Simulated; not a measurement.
NbPd2 under changes of volume

One of the cells (15.734 Å³/atom); the others are scaled copies at fixed shape and fractional positions:

```
CELL_PARAMETERS angstrom
-1.41761 1.97229 4.22047
1.41761 -1.97229 4.22047
1.41761 1.97229 -4.22047
ATOMIC_POSITIONS crystal
Pd 0.33342 0.33342 0.00000
Pd 0.66658 0.66658 0.00000
Nb 0.00000 0.00000 0.00000
```

The cell comes from a database or a generator and needn't be the stable form of this composition.

```yaml
Program: an electronic-structure code
Functional: r2SCAN
Potentials_or_basis: built-in PAW
Cutoff: "500 eV (not typed: the program's choice for these potentials)"
k_mesh: 11 × 11 × 11
Occupations: fermi-dirac, width 0.05 eV
Spin: no spin polarisation
```

```tsv
volume (Å³/atom)	energy over the lowest point (meV/atom)	pressure (GPa)	largest force (eV/Å)
14.790	27.88	12.4	0.031
15.104	8.95	7.0	0.011
15.419	?	?	?
15.734	0.00	-2.1	0.028
16.048	7.88	-5.8	0.046
16.363	22.77	-9.2	0.063
16.678	43.89	-12.2	0.079
```

Question: What does the run at 15.419 Å³/atom give?

Answer: Energy over the lowest point 0.03 meV/atom; pressure 2.2 GPa; largest force 0.009 eV/Å.

Worked out: A Birch-Murnaghan fit of order 3 (a polynomial in V^(-2/3)) to the other rows has its minimum at 15.58 Å³/atom with B0 = V·E''(V) = 211 GPa and B' = 5.0 at fixed shape and positions, which overstates the stiffness. It gives 0.01 meV/atom at 15.419 Å³/atom, against the run's 0.03, and -dE/dV = 2.2 GPa, against 2.2.

Energies are extrapolated to zero smearing.

Caveats: the PAW data sets come from PBE, with cores solved anew for the run's functional, which leaves a small shift of forces and pressure.

Cost: 7 timed runs behind this (r2SCAN single point; inputs of 3 atoms) took 13 to 23 s of wall time each (median 14 s), on 2 threads of Intel Xeon Platinum 8375C (Ice Lake). Launch command: `dft run input.yaml --threads 2 --pin off --max-ram 5632MiB --backend cpu --events-out ev --progress --plain --runs-dir out`. The hosts were shared with other jobs. The program was a development build.
